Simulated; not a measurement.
The system is LaSe.

```
La Se
1.0
     0.00000    3.03000    3.03000
     3.03000    0.00000    3.03000
     3.03000    3.03000    0.00000
La Se
1 1
Direct
  0.00000 0.00000 0.00000
  0.50000 0.50000 0.50000
```

```yaml
Program: an electronic-structure code
Task: single point
Functional: PBE
Potentials_or_basis: built-in PAW
Cutoff: "420 eV (not typed: the program's choice for these potentials)"
k_mesh: 8 × 8 × 8
Occupations: fermi-dirac, width 0.05 eV
Spin: no spin polarisation
```

On this cell: pressure 1.7 GPa; largest force zero by symmetry; band gap on the k mesh none (metal or under the smearing width).

The same run follows on a disturbed copy (atoms moved at random, drawn with an rms of 0.05 Å):

```
La Se
1.0
     0.00000    3.03000    3.03000
     3.03000    0.00000    3.03000
     3.03000    3.03000    0.00000
La Se
1 1
Direct
  0.00798 0.00200 0.98853
  0.49705 0.49449 0.50852
```

**Question.** What changes?

**Answer.** The energy (extrapolated to zero smearing) moves by +8.3 meV/atom; pressure 1.8 GPa; largest force 0.455 eV/Å; band gap on the k mesh none (metal or under the smearing width).

Forces on the atoms (eV/Å):
```
La   0.235  0.171 -0.349
Se  -0.235 -0.171  0.349
```

Stress tensor (GPa, compression positive):
```
 1.81 -0.03  0.05
-0.03  1.76  0.04
 0.05  0.04  1.94
```

Of two timed runs behind this (PBE single point; inputs of 2 atoms), the shorter took 2.5 s of wall time and the longer 18 s, on one thread of Intel Xeon at 2.3 GHz. Launch command: `dft run input.yaml --threads 1 --pin off --max-ram 3584MiB --backend cpu --events-out ev --progress --plain --runs-dir out`. The hosts were shared, and the program was a development build.
